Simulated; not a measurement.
A first try at an equation of state with a fit of LuN, space group Fm-3m, using the Python package of the program (0.2.0).

`lun.py`:
```python
'''Equation of state of LuN.'''

import dft as az
import numpy as np
from pymatgen.analysis.eos import EOS

VECTORS = np.array([
    [0.0, 2.383, 2.383],
    [2.383, 0.0, 2.383],
    [2.383, 2.383, 0.0],
])
SITES = [
    ('Lu', [0.0, 0.0, 0.0]),
    ('N', [0.5, 0.5, 0.5]),
]


def make_crystal(cell):
    crystal = az.Crystal(lattice=az.Lattice.of(cell))
    for symbol, position in SITES:
        crystal = crystal.atom(symbol, position)
    return crystal


def main() -> None:
    # scale the volume, keep shape and fractions
    volumes, energies, pressures = [], [], []
    for scale in np.linspace(0.94, 1.06, 7):
        cell = VECTORS * scale ** (1 / 3)
        calc = (
            make_crystal(cell).calculation()
            .functional('pbesol')
            .occupations(az.OccupationsMethod.FIXED)
            .basis(500)
            .kpoints(6, 6, 6)
            .stress()
        )
        data = calc.run().report
        volumes.append(abs(np.linalg.det(cell)) / len(SITES))
        energies.append(data['free_energy_ev'] / len(SITES))
        pressures.append(np.trace(data['stress_gpa']) / 3)
        print(f'V = {volumes[-1]:8.4f} A^3/atom  F = {energies[-1]:.5f} eV/atom  P = {pressures[-1]:8.3f} GPa')

    for form in ['birch_murnaghan', 'vinet']:
        fit = EOS(eos_name=form).fit(volumes, energies)
        print(f'{form:18s} V0 {fit.v0:8.4f} A^3/atom  B0 {fit.b0_GPa:7.1f} GPa  B1 {fit.b1:5.2f}')


if __name__ == '__main__':
    main()
```

```console
$ python lun.py
RunWarning: iter 1: σ=0 fill of 15 bands saw a band overlap (occupied 17.9633 eV > unoccupied 17.3394 eV) — on an unconverged iterate often a transient of an unconverged empty band; one that stands at the close is told there (band_overlap_at_count); if the [...]
RunWarning: the bands overlap at the fill by count (15 filled at each k-point of a channel): the highest filled level, 17.815907 eV at k-index 0, stands 0.4666 eV over the lowest empty one, 17.349324 eV at k-index 12, so that a fill of the lowest levels lies [...]
V =  12.7204 A^3/atom  F = -7496.90292 eV/atom  P =    4.753 GPa
V =  12.9910 A^3/atom  F = -7496.90739 eV/atom  P =    0.606 GPa
V =  13.2617 A^3/atom  F = -7496.90521 eV/atom  P =   -3.120 GPa
V =  13.5323 A^3/atom  F = -7496.89705 eV/atom  P =   -6.473 GPa
V =  13.8030 A^3/atom  F = -7496.88353 eV/atom  P =   -9.485 GPa
V =  14.0736 A^3/atom  F = -7496.86518 eV/atom  P =  -12.192 GPa
V =  14.3443 A^3/atom  F = -7496.84249 eV/atom  P =  -14.624 GPa
birch_murnaghan    V0  13.0330 A^3/atom  B0   186.2 GPa  B1  4.17
vinet              V0  13.0331 A^3/atom  B0   186.1 GPa  B1  4.10
```
(Warnings from the package without file and line, shortened, repeats left out.)

The script ran to its end, but the result can't be trusted. Why?

The fault: fixed occupations, though the bands overlap at this level of theory. Mended:

```diff
--- before
+++ after
@@ -32,3 +32,3 @@
             .functional('pbesol')
-            .occupations(az.OccupationsMethod.FIXED)
+            .occupations('fermi_dirac', width=0.1)
             .basis(500)
```

The mended script runs so:

```console
$ python lun.py
V =  12.7204 A^3/atom  F = -7496.90968 eV/atom  P =    4.018 GPa
V =  12.9910 A^3/atom  F = -7496.91298 eV/atom  P =   -0.036 GPa
V =  13.2617 A^3/atom  F = -7496.90980 eV/atom  P =   -3.672 GPa
V =  13.5323 A^3/atom  F = -7496.90079 eV/atom  P =   -6.936 GPa
V =  13.8030 A^3/atom  F = -7496.88655 eV/atom  P =   -9.868 GPa
V =  14.0736 A^3/atom  F = -7496.86761 eV/atom  P =  -12.504 GPa
V =  14.3443 A^3/atom  F = -7496.84446 eV/atom  P =  -14.874 GPa
birch_murnaghan    V0  12.9885 A^3/atom  B0   184.3 GPa  B1  4.19
vinet              V0  12.9886 A^3/atom  B0   184.1 GPa  B1  4.12
```

Absolute energies stand on the zero of these potentials, so only differences at equal settings mean something. Pressure is positive in compression. At these settings the cell as given stands under about -7 GPa, so it isn't at this functional's equilibrium volume. The structure is a deposited one; some such entries were measured under pressure or heat, so a shift against it needn't be the functional's error alone. Run time: 12 s on 1 thread of Intel(R) Xeon(R) Platinum 8375C CPU @ 2.90GHz (Ice Lake), with other jobs on the host, peak memory 0.47 GiB.

(Lines on the test bed's own set-up are left out of the output.)
